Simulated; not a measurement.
## Two states of FeB

```
Fe B
1.0
     4.03295    0.00000    0.00000
     0.00000    5.46782    0.00000
     0.00000    0.00000    2.93143
Fe B
4 4
Direct
  0.12500 0.18000 0.25000
  0.87500 0.82000 0.75000
  0.62500 0.32000 0.75000
  0.37500 0.68000 0.25000
  0.61000 0.03600 0.25000
  0.39000 0.96400 0.75000
  0.11000 0.46400 0.75000
  0.89000 0.53600 0.25000
```

The numbers come from plane-wave PAW DFT: r2SCAN, 500 eV, 5×4×6 Γ-centred k points, fermi-dirac occupations (width 0.0269 eV). Nothing was relaxed.

State A: Fe1 up, Fe2 down, Fe3 up, Fe4 down (collinear spin). State B: Fe1 up, Fe2 up, Fe3 up, Fe4 up (collinear spin).

**Question.** Which state is lower, and how do they differ?

**Answer.** State B is lower by 19.8 meV an atom at zero smearing.

```
state  free energy (meV/atom)  largest moment in a small sphere (μB)  net moment (μB/cell)  gap on mesh (eV)  pressure (GPa)  largest force (eV/Å)
    A                    19.9                                   1.97                  0.00             metal             1.7                  0.54
    B                     0.0                                   2.11                  8.21             metal             3.4                  0.37
```

Origin: a database entry at a rescaled volume. Caveats: the k mesh is coarse if the cell is a metal.

Time and hardware: of two timed runs behind this (inputs of 8 atoms), the shorter needed 2.7 min of wall time and the longer 4.2 min, on one thread (processor not recorded). The program was a development build.
